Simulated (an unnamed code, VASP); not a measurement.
## SiC: the pressure in 2 programs

The cell as given:

```cif
data_structure
_symmetry_space_group_name_H-M 'F-43m'
_symmetry_Int_Tables_number 216
_cell_length_a 4.3580
_cell_length_b 4.3580
_cell_length_c 4.3580
_cell_angle_alpha 90.000
_cell_angle_beta 90.000
_cell_angle_gamma 90.000
_cell_volume 82.77
loop_
_atom_site_label
_atom_site_type_symbol
_atom_site_symmetry_multiplicity
_atom_site_Wyckoff_symbol
_atom_site_fract_x
_atom_site_fract_y
_atom_site_fract_z
_atom_site_occupancy
Si1 Si 4 a 0.00000 0.00000 0.00000 1
C1 C 4 c 0.25000 0.25000 0.25000 1
```

Kept alike: task relaxation of cell and atoms; functional PBE; k mesh 10 × 10 × 10; occupations fermi-dirac, width 0.05 eV; no spin polarisation. The mesh is that of the run's cell of 2 atoms. No spin-orbit coupling.

- A: unnamed code, all-electron LAPW, scalar-relativistic
- B: VASP, PBE PAW files C, Si, 600 eV

| pressure (GPa) | A: band gap on the mesh (eV) | B: band gap on the mesh (eV) |
| --- | --- | --- |
| 0 | 1.372 | 1.371 |
| 2 | 1.364 | 1.362 |
| 5 | 1.352 | 1.349 |
| 10 | 1.332 | 1.330 |
| 20 | 1.296 | 1.293 |
| 30 | 1.262 | 1.258 |

Values hold for each row's relaxed cell, which stops near the pressure aimed at. The runs follow the start's structure, whether or not it is the stable one at these pressures. A gap on the mesh can miss an edge between its points.

Q: How large is the effect of the pressure, and do the programs agree on it?

A: From 0 to 30 GPa the band gap on the mesh moves by -0.110 in A, -0.113 in B (eV). Row by row the programs differ by 0.001 to 0.004, and over this span the shifts, as printed, agree within about 3 %.

Wall times: PBE cell relaxation in the unnamed code (6 runs), 17 to 23 s each on one thread of Arm Neoverse V1. Each time covers all that its run computed. The hosts were shared with other jobs. The unnamed code was a development build.
